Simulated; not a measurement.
The calculation used an electronic-structure code, DFT PBE, scalar-relativistic, plane waves, PAW. Settings: cutoff 420 eV, Γ-centred meshes spaced at most about 0.3 Å⁻¹ (2π included), Gaussian smearing. No spin polarisation.

All energies are static (0 K, no zero-point motion).

Problem. Which of these relaxed structures of KMgF3 is the lowest in energy?
1.

Space group I4mm (No. 107). a = 3.900 Å, b = 3.900 Å, c = 13.504 Å, α = 90.00°, β = 90.00°, γ = 90.00°
```
atom  site  symmetry       x       y       z
   K    2a       4mm  0.0000  0.0000  0.1275
  Mg    2a       4mm  0.0000  0.0000  0.4846
   F    4b      2mm. 0.0000  0.5000  0.4694
   F    2a       4mm  0.5000  0.5000  0.1297
```

2.

Space group P6_3/mmc (No. 194). a = 5.898 Å, b = 5.898 Å, c = 5.252 Å, α = 90.00°, β = 90.00°, γ = 120.00°
```
atom  site  symmetry       x       y       z
   K    2d      -6m2  0.6667  0.3333  0.2500
  Mg    2a      -3m. 0.0000  0.0000  0.0000
   F    6h       mm2  0.8517  0.1483  0.7500
```

Solution. 2. The other, cell 1, lies 52 meV/atom higher. Forms: cell 2 hexagonal perovskite (2H) type, P6_3/mmc; cell 1 I4mm. Counting F atoms around K and Mg (those within 1.25 times the shortest such distance or 1.15 times the sum of covalent radii, 1.27 where that leaves under three; a plus sign parts nearer from farther groups): cell 2 has K 6+6, Mg 6; cell 1 has K 8, Mg 5. Both come from invented guesses. The lowest form computed isn't among them: it has the cubic perovskite type, space group Pm-3m (No. 221), 13.3 Å³/atom, is reached from a cell as deposited in COD and lies 105 meV/atom below the best shown.

Weakly bound directions are ill-defined at this level, which has no dispersion term (I4mm), and this can change margins and order among such cells. Cells relaxed within their symmetry can be saddle points. Some candidate types were left out of the draw beforehand, so a known form may be missing.
